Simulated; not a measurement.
## Eu: the effect of target pressure

The system is Eu.

```
CELL_PARAMETERS angstrom
-2.30300 2.30300 2.30300
2.30300 -2.30300 2.30300
2.30300 2.30300 -2.30300
ATOMIC_POSITIONS crystal
Eu 0.00000 0.00000 0.00000
```

Alike in all runs:

| Item | Value |
| --- | --- |
| Program | unnamed code |
| Task | relaxation of cell and atoms |
| Functional | r2SCAN |
| Potentials or basis | built-in PAW |
| Cutoff | 500 eV (not typed: the program's choice for these potentials) |
| k mesh | 8 × 8 × 8 |
| Occupations | fermi-dirac, width 0.05 eV |
| Spin | collinear spin, ferromagnetic start |
| Starting moments | [7.0] μB |

Each run relaxes the cell or the atoms first.

One run gave: relaxed volume 23.63 Å³/atom; moment 7.53 μB. Which target pressure did it use?
A. 20 GPa
B. 30 GPa
C. 2 GPa
D. 10 GPa
E. 0 GPa

A.

| target pressure | relaxed volume (Å³/atom) | moment (μB) |
| --- | --- | --- |
| 0 GPa | 44.11 | 7.82 |
| 2 GPa | 38.91 | 7.93 |
| 5 GPa | 34.09 | 7.85 |
| 10 GPa | 29.04 | 7.91 |
| 20 GPa | 23.63 | 7.53 |
| 30 GPa | 20.97 | 7.56 |

Caveats: the magnetic or orbital state may not be the lowest; the plane-wave basis is chosen anew once the cell has moved, so the energies of steps on either side of that aren't comparable; the PAW data sets come from PBE, with cores solved anew for the run's functional, which leaves a small shift of forces and pressure; the volume moved by over 15 % (some runs).

Run times: 6 timed runs behind this (r2SCAN cell relaxation) took 27 to 49 s of wall time each (median 41 s), on 2 threads of Arm Neoverse V1. Launch command: `dft run input.yaml --threads 2 --pin off --max-ram 5632MiB --backend cpu --events-out ev --progress --plain --runs-dir out`. The hosts were shared, so the times are rough. The program was a development build.
